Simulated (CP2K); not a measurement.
The system is MgAl2C2.

```xyz
5
Lattice="3.3770 0.0000 0.0000 -1.6885 2.9246 0.0000 0.0000 0.0000 5.8170" Properties=species:S:1:pos:R:3 pbc="T T T"
Al    1.6885    0.9749    3.6222
Al    0.0000    1.9497    2.1948
Mg    0.0000    0.0000    0.0000
C     1.6885    0.9749    1.5438
C     0.0000    1.9497    4.2732
```

Base run:

| Item | Value |
| --- | --- |
| Program | CP2K 2026.2 |
| Functional | PBE |
| Potentials or basis | all electrons (GAPW); pob-DZVP-rev2 basis |
| Density cutoff | 6803 eV |
| k mesh | 9 × 9 × 5 |
| Occupations | fermi-dirac, width 0.05 eV |
| Spin | no spin polarisation |

Its results: band gap on the k mesh 1.63 eV, indirect (least direct gap 2.71 eV); pressure 2.8 GPa; largest force 3.465 eV/Å.

**Question.** The run is repeated on the same cell with these changes: potentials or basis from all electrons (GAPW); pob-DZVP-rev2 basis to all electrons (GAPW); pob-TZVP-rev2 basis; basis sets from Al pob-DZVP-rev2, Mg pob-DZVP-rev2, C pob-DZVP-rev2 to Al pob-TZVP-rev2, Mg pob-TZVP-rev2, C pob-TZVP-rev2. What comes out?

**Answer.** Band gap on the k mesh 2.04 eV, indirect (least direct gap 3.08 eV); pressure 1.8 GPa; largest force 3.255 eV/Å.

Caveats: an odd mesh through Γ misses points on the zone boundary, where band edges often lie; the basis of atomic orbitals isn't converged, which shifts pressures, moduli and gaps; forces of over 1 eV/Å show positions far from the minimum, so gaps and moduli don't describe the material at rest.

Timing: of two timed runs behind this (PBE single point; inputs of 5 atoms), the shorter needed 41 s of wall time and the longer 58 s, on one thread of Arm Neoverse V2. Launch command: `OMP_NUM_THREADS=1 cp2k.psmp -i mgal2c2_scf.inp -o mgal2c2_scf.out`. The hosts were shared, so the times are rough.
